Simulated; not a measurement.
# CaPd5: strain energy, fitted

CaPd5, P6/mmm, a = 5.260 Å, c = 4.381 Å. The structure is a COD entry; whether it is the stable form wasn't checked. The program: PBEsol, PAW, 420 eV, Γ-centred 12×12×8 mesh on 6 atoms, Gaussian smearing 0.10 eV; no spin polarisation. Series: equal strain along all axes, cell held, atoms fixed by symmetry; x is the strain in per cent. y is the free energy over the unstrained cell, V0 = 17.496 Å³/atom.

```
x (%) y (meV/atom)
 -4.5             ?
 -3.0         69.28
 -1.5         16.24
  0.0          0.00
  1.5         14.37
  3.0         54.03
  4.5        114.43
```

Q: Fit y = c2 x² + c3 x³ to the other rows, turn c2 into a modulus, and predict the missing energy.

A: Least squares on the rows shown. y = 6.8672 x² − 0.27212 x³. In eV per unit strain² c2 is 68.67; the stiffness is B for this strain (E = 9/2 B V0 ε², shape held): 2 × 68.67 × 160.2 / (9 × 17.496) = 140 GPa. At x = -4.5 the fit asked for gives 163.86 meV/atom. The run gave 166.34 meV/atom, so the fit is 2.48 meV/atom too low, 1.5 % of the span of the series, against an rms of 0.23 meV/atom on the fitted rows. The row lies outside the fitted range. With a term in x⁴ added, a fit to the same known rows predicts 165.90 meV/atom, so most of the miss is curvature that the known rows already hold.

Time and hardware: 7 of the runs behind this (PBEsol single point; inputs of 6 atoms) took 27 to 43 s of wall time each (median 29 s), on one thread of Arm Neoverse V1 or Arm Neoverse V2. Launch command: `dft run input.yaml --threads 1 --pin off --max-ram 2560MiB --backend cpu --events-out ev --progress --plain --runs-dir out`. The hosts were shared, and the program was a development build.
